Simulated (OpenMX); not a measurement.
# PtS in OpenMX: convergence with VNA

The system is PtS.

```
Pt S
1.0
     3.49446    0.00000    0.00000
     0.00000    3.49446    0.00000
     0.00000    0.00000    6.11629
Pt S
2 2
Direct
  0.00015 0.49714 0.99881
  0.50411 0.00481 0.50087
  0.99726 0.00164 0.24619
  0.00159 0.00354 0.74824
```

The cell comes from a database or a generator and needn't be the stable form of this composition.

The cell isn't the ideal one: atoms moved at random, drawn with an rms of 0.02 Å.

| Quantity | Value |
| --- | --- |
| Program | OpenMX 3.8.5 |
| Task | convergence study |
| Functional | LDA |
| Potentials or basis | OpenMX 2013 LDA set, Pt7.0-s3p2d2, S7.0-s2p2d1, grid cutoff 400 Ry |
| k mesh | 7 × 7 × 5 |
| Occupations | fermi-dirac, width 0.05 eV |
| Spin | no spin polarisation |

These are the settings of the first run; the series varies VNA, with any setting tied to it.

Hardware: 1 thread of Intel(R) Xeon(R) 6975P-C (Granite Rapids), with other jobs on the host.

**Question.** The values tried are 1 3, 2 4, 3 6, 4 8, 5 10, 6 12, 6 16, loosest first. From which on does the largest force stay within 0.005 eV/Å of the tightest run that finished?

**Answer.** From 3 6 on.

```tsv
VNA	energy less the tightest run, at zero smearing (meV/atom)	pressure (GPa)	largest force (eV/Å)	gap on the mesh (eV)	SCF cycles	CPU time (s)	peak memory (GiB)
1 3	-7.64	-1.88	0.561	0.154	20	120	0.86
2 4	30.71	-0.73	0.550	0.132	20	120	0.87
3 6	10.49	-0.87	0.560	0.169	20	130	0.89
4 8	5.55	-1.06	0.555	0.170	20	140	0.96
5 10	-1.49	-1.29	0.558	0.156	20	170	0.93
6 12	0.15	-1.27	0.558	0.151	20	190	1.1
6 16	0.00	-1.27	0.558	0.151	20	210	1.1
```

Against the tightest run, the energy stays within 1 meV/atom from 6 12 on; the pressure stays within 0.1 GPa from 5 10 on; the gap on the mesh stays within 0.01 eV from 5 10 on. The tightest run that finished is the yardstick and may itself not be fully converged.

Caveat, for the tightest run too: spin-orbit coupling is left out, which moves the levels of the heavy elements; an odd mesh through Γ misses points on the zone boundary, where band edges often lie; the basis of atomic orbitals isn't converged, which shifts pressures, moduli and gaps.
